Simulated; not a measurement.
# TiSe2: response to strain

TiSe2 is deformed so: equal xx and yy strain of +3 %. What stress and forces result, by LAPW, PAW and all-electron datasets made for the crystal?

A COD entry behind a cell of this session may itself be a prediction, so a difference from it is no test against experiment.

Program: an electronic-structure code. Level of theory: DFT PBE, scalar-relativistic. These are calculated values, not measurements.

### Step 1. The starting structure

Symmetry: P-3m1, No. 164, trigonal system. Conventional cell: a = 3.536 Å, b = 3.536 Å, c = 6.004 Å, α = 90.00°, β = 90.00°, γ = 120.00°. Ti (site symmetry -3m) has 6 Se at 2.55 Å as nearest neighbours. Se (site symmetry 3m) is surrounded by 3 Ti at 2.55 Å.

Coordinates:

```cif
data_structure
_symmetry_space_group_name_H-M 'P-3m1'
_symmetry_Int_Tables_number 164
_cell_length_a 3.5360
_cell_length_b 3.5360
_cell_length_c 6.0040
_cell_angle_alpha 90.000
_cell_angle_beta 90.000
_cell_angle_gamma 120.000
_cell_volume 65.01
loop_
_atom_site_label
_atom_site_type_symbol
_atom_site_symmetry_multiplicity
_atom_site_Wyckoff_symbol
_atom_site_fract_x
_atom_site_fract_y
_atom_site_fract_z
_atom_site_occupancy
Ti1 Ti 1 a 0.00000 0.00000 0.00000 1
Se1 Se 2 d 0.33333 0.66667 0.25520 1
```

The file gives the conventional cell by its symmetry; the runs use the cell typed in the input.

Atoms are numbered in the order of the input: Ti1, Se2, Se3.

### Step 2. After the deformation

Space group P-3m1 before, P-3m1 after.

### Step 3. All-electron LAPW

Input file input.yaml:

```yaml
crystal:
  lattice:
    - [3.6420818608, 0.0, 0.0]
    - [-1.8210409304, 3.1541354142, 0.0]
    - [0.0, 0.0, 6.004]
  atoms:
    - { symbol: Ti, position: [0.0, 0.0, 0.0] }
    - { symbol: Se, position: [0.3333333333, 0.6666666667, 0.2552] }
    - { symbol: Se, position: [0.6666666667, 0.3333333333, 0.7448] }
kpoints:
  mp_grid: { grid: [12, 12, 6] }
  band_path:
    path:
      - [0.0, 0.0, 0.0]
      - [0.5, 0.0, 0.0]
      - [0.3333333333, 0.3333333333, 0.0]
      - [0.0, 0.0, 0.0]
      - [0.0, 0.0, 0.5]
      - [0.5, 0.0, 0.5]
      - [0.3333333333, 0.3333333333, 0.5]
      - [0.0, 0.0, 0.5]
      - [0.5, 0.0, 0.5]
    npoints: 5
scf:
  occupations: { method: fermi_dirac, width: 0.03 }
hamiltonian:
  xc: pbe
  pseudopotentials: { kind: all_electron, lapw: { basis_error: 0.001 } }
output:
  forces: true
  stress: true
  eigenvalues: true
```

Command:

```bash
dft run input.yaml --threads 1 --pin off --max-ram 6144MiB --backend cpu --events-out ev --progress --plain --runs-dir out
```

What it wrote, shortened:

```text
LAPW: plane waves up to 8.226 Å⁻¹, error target 1.0e-3 eV per atom; small_component_spin mean_spin; Ti in spheres of 1.311 Å, 12 of its electrons in bands, Dirac shells []; Se in spheres of 1.291 Å, 24 of its electrons in bands, Dirac shells []
[...]
Pseudopotentials: kind: all_electron
Pseudopotential: Ti, LAPW, valence charge 12, Koelling and Harmon's equation, gaussian nucleus
Pseudopotential: Se, LAPW, valence charge 24, Koelling and Harmon's equation, gaussian nucleus
Functional definition: PBE
[...]
Crystal: 3 atoms, lattice volume = 68.972 Å³
Basis set: ecut = 257.78578703154847 eV, 651 PW (Γ), exchange–correlation at level 2
Bands: 36, of which v1, the nominal top of the filled ones, is band 30 counted from 1 (29 counted from 0)
Symmetry: 12 space group operations
Space group: P-3m1 (ITA 164), of the structure as read, at distance tolerance 4.1e-5 Å
k-points: 100 of 864
[...]
SCF iter   1: F=—  HF=-155488.443050 eV  |F-HF|=—  |Δ(HF+E_count)|=         —  Δρ=3.58e-2  dr2=1.22e0  ethr=2.04e-3  ⟨swp⟩=2.0  Hψ=23382  notcnv=0
[...]
the basis was enlarged: its passes take 185.3 KiB over the memory plan, 1 of 1 planned eigensolver slots
[...]
SCF iter   9: F=-155487.972938 eV  HF=-155487.972938 eV  |F-HF|=3.67e-9  |Δ(HF+E_count)|=   7.56e-8  Δρ=1.82e-6  dr2=1.48e-9  ethr=3.88e-10  ⟨swp⟩=2.0  Hψ=10927  notcnv=0
[...]
NSCF: frozen V_eff on 41 k-points
SCF converged after 9 iterations
Free energy (F): -155487.972938 eV
[...]
E sigma→0 (E₀):  -155487.971802 eV
Entropy (-TS):   -0.002272 eV (-0.757 meV/atom)
Fermi energy:    9.366811 eV
[...]
--- Forces (eV/Å), atoms counted from 1 ---
  atom   1  Ti     0.00000000     0.00000000     0.00000000
  atom   2  Se    -0.00000000    -0.00000000    -0.34806839
  atom   3  Se     0.00000000     0.00000000     0.34806839
[...]
--- Stress (GPa, compression-positive) ---
       -3.912603       0.000000       0.000000
        0.000000      -3.912603      -0.000000
        0.000000      -0.000000      -1.015657
  P = ⅓ Tr σ = -2.9470 GPa (-29.470 kbar)
--- Band table (eV; the first three rows and the last of 100) ---
[...]
```

Wall time 71 s (1 thread of Arm Neoverse V1, shared host); peak memory 0.65 GiB.

Result: pressure -2.95 GPa; no gap; largest force 0.348 eV/Å.

### Step 4. PAW on the default files

Input file input.yaml:

```yaml
crystal:
  lattice:
    - [3.6420818608, 0.0, 0.0]
    - [-1.8210409304, 3.1541354142, 0.0]
    - [0.0, 0.0, 6.004]
  atoms:
    - { symbol: Ti, position: [0.0, 0.0, 0.0] }
    - { symbol: Se, position: [0.3333333333, 0.6666666667, 0.2552] }
    - { symbol: Se, position: [0.6666666667, 0.3333333333, 0.7448] }
kpoints:
  mp_grid: { grid: [12, 12, 6] }
scf:
  occupations: { method: fermi_dirac, width: 0.03 }
hamiltonian:
  xc: pbe
  pseudopotentials: { kind: paw }
output:
  forces: true
  stress: true
  eigenvalues: true
  efg: { contact_densities: true }
```

Command:

```bash
dft run input.yaml --threads 1 --pin off --max-ram 6144MiB --backend cpu --events-out ev --progress --plain --runs-dir out
```

What it wrote, shortened:

```text
[...]
Pseudopotentials: kind: paw
Pseudopotential: Ti, paw, valence charge 12, recommended cutoff 420 eV (normal)
Pseudopotential: Se, paw, valence charge 16, recommended cutoff 420 eV (normal)
Functional definition: PBE
[...]
Crystal: 3 atoms, lattice volume = 68.972 Å³
Basis set: ecut = 420 eV, 1317 PW (Γ), exchange–correlation on 50×50×90 points (8 copies of the dense FFT grid, shifted against one another)
Bands: 27, of which v1, the nominal top of the filled ones, is band 22 counted from 1 (21 counted from 0)
Symmetry: 12 space group operations
Space group: P-3m1 (ITA 164), of the structure as read, at distance tolerance 4.1e-5 Å
k-points: 100 of 864
[...]
SCF iter   1: F=—  HF=-13441.135633 eV  |F-HF|=—  |Δ(HF+E_count)|=         —  Δρ=3.17e-3  dr2=1.47e-2  ethr=1.77e-3  ⟨swp⟩=6.0  Hψ=10223  notcnv=0
[...]
  atom   2  Se    -0.00000000     0.00000000    -0.34784754
  atom   3  Se     0.00000000    -0.00000000     0.34784754
[...]
--- Stress (GPa, compression-positive) ---
       -3.908010       0.000000       0.000000
        0.000000      -3.908010      -0.000000
        0.000000      -0.000000      -1.015844
  P = ⅓ Tr σ = -2.9440 GPa (-29.440 kbar)
--- PAW observables at the nuclei: V_zz in 10²¹ V/m², potentials from the cell's mean, atoms counted from 1 ---
  atom   1  Ti V_zz =    -2.075489   η = 0.0000   by run symmetry: allowed
            electrostatic potential = -2525.516340 V   contact ρ = 56784.624568 e/Å³
  atom   2  Se V_zz =    -2.257231   η = 0.0000   by run symmetry: allowed
            electrostatic potential = -4710.477658 V   contact ρ = 262885.591483 e/Å³
  atom   3  Se V_zz =    -2.257231   η = 0.0000   by run symmetry: allowed
            electrostatic potential = -4710.477658 V   contact ρ = 262885.591483 e/Å³
--- Band table (eV; the first three rows and the last of 100) ---
[... band rows left out ...]
[...]
```

Run time: 12 s. Hardware: 1 thread of Arm Neoverse V1, shared host; peak memory 0.47 GiB.

In short: pressure -2.94 GPa; no gap; largest force 0.348 eV/Å; Vzz Ti1 -2.08 (η = 0.00), Se2 -2.26 (η = 0.00) (10²¹ V/m²).

### Step 5. Datasets made for this crystal

Changes to input.yaml since step 4:

```diff
@@ -15,3 +15,3 @@
   xc: pbe
-  pseudopotentials: { kind: paw }
+  pseudopotentials: { kind: all_electron, datasets: crystal }
 output:
```

Command:

```bash
dft run input.yaml --threads 1 --pin off --max-ram 6144MiB --backend cpu --events-out ev --progress --plain --runs-dir out
```

What it wrote, shortened:

```text
[...]
Pseudopotentials: kind: all_electron
Pseudopotential: Ti, paw, valence charge 12, recommended cutoff 220 eV (normal), Koelling and Harmon's equation, gaussian nucleus
Pseudopotential: Se, paw, valence charge 16, recommended cutoff 220 eV (normal), Koelling and Harmon's equation, gaussian nucleus
Functional definition: PBE
[...]
Crystal: 3 atoms, lattice volume = 68.972 Å³
Basis set: ecut = 220 eV, 549 PW (Γ), exchange–correlation on 36×36×60 points (8 copies of the dense FFT grid, shifted against one another)
Bands: 12, of which v1, the nominal top of the filled ones, is band 8 counted from 1 (7 counted from 0)
Symmetry: 12 space group operations
Space group: P-3m1 (ITA 164), of the structure as read, at distance tolerance 4.1e-5 Å
k-points: 100 of 864
[...]
--- Stress (GPa, compression-positive) ---
       -3.916941       0.000000       0.000000
        0.000000      -3.916941      -0.000000
        0.000000      -0.000000      -1.019792
  P = ⅓ Tr σ = -2.9512 GPa (-29.512 kbar)
  It holds what live shells' own plane waves past their cutoff add
--- PAW observables at the nuclei: V_zz in 10²¹ V/m², potentials from the cell's mean, atoms counted from 1 ---
  atom   1  Ti V_zz =    -2.038949   η = 0.0000   by run symmetry: allowed
            electrostatic potential = -2525.423278 V   contact ρ = 56832.070087 e/Å³
  atom   2  Se V_zz =    -2.308151   η = 0.0000   by run symmetry: allowed
            electrostatic potential = -4710.442551 V   contact ρ = 262956.048442 e/Å³
  atom   3  Se V_zz =    -2.308151   η = 0.0000   by run symmetry: allowed
            electrostatic potential = -4710.442551 V   contact ρ = 262956.048442 e/Å³
--- Band table (eV; the first three rows and the last of 100) ---
  k-point 0: bands = ["-4.3138", "-2.9685", "4.3188", "7.0033", "7.0033", "9.6066", "9.6116", "9.6116", "9.7078", "9.7078"]
[...]
```

Wall time 21 s (1 thread of Arm Neoverse V1, shared host); peak memory 0.62 GiB.

In short: pressure -2.95 GPa; no gap; largest force 0.348 eV/Å; Vzz Ti1 -2.04 (η = 0.00), Se2 -2.31 (η = 0.00) (10²¹ V/m²).

### Step 6. Side by side

Stress (GPa, compression positive):

| method | xx | yy | zz | yz | xz | xy |
| --- | --- | --- | --- | --- | --- | --- |
| LAPW | -3.91 | -3.91 | -1.02 | 0.00 | 0.00 | 0.00 |
| PAW | -3.91 | -3.91 | -1.02 | 0.00 | 0.00 | 0.00 |
| crystal datasets | -3.92 | -3.92 | -1.02 | 0.00 | 0.00 | 0.00 |

Forces (eV/Å):

| atom | LAPW x | LAPW y | LAPW z | PAW x | PAW y | PAW z | crystal datasets x | crystal datasets y | crystal datasets z |
| --- | --- | --- | --- | --- | --- | --- | --- | --- | --- |
| Ti1 | 0.000 | 0.000 | 0.000 | 0.000 | 0.000 | 0.000 | 0.000 | 0.000 | 0.000 |
| Se2 | 0.000 | 0.000 | -0.348 | 0.000 | 0.000 | -0.348 | 0.000 | 0.000 | -0.348 |
| Se3 | 0.000 | 0.000 | 0.348 | 0.000 | 0.000 | 0.348 | 0.000 | 0.000 | 0.348 |

| method | pressure (GPa) | largest force (eV/Å) | Vzz Ti1 (10²¹ V/m²) | Vzz Se2 (10²¹ V/m²) | SCF cycles, all passes |
| --- | --- | --- | --- | --- | --- |
| LAPW | -2.95 | 0.348 | – | – | 9 |
| PAW | -2.94 | 0.348 | -2.08 | -2.26 | 6 |
| crystal datasets | -2.95 | 0.348 | -2.04 | -2.31 | 12 |

### Step 7. Results

| quantity | value |
| --- | --- |
| pressure | LAPW -2.95, PAW -2.94, crystal datasets -2.95 GPa |
| largest shear or deviatoric stress (LAPW) | 1.93 GPa |

**Reading.** The largest part of the stress beyond the pressure is 1.93 GPa in size, in the zz component; the atoms are carried along and not relaxed. No run of the undeformed cell stands beside it, so the pressure holds what the given cell had before the change. PAW: stress within 0.01 GPa of LAPW, forces within 1 meV/Å. Crystal datasets: stress within 0.01 GPa of LAPW, forces within 1 meV/Å.
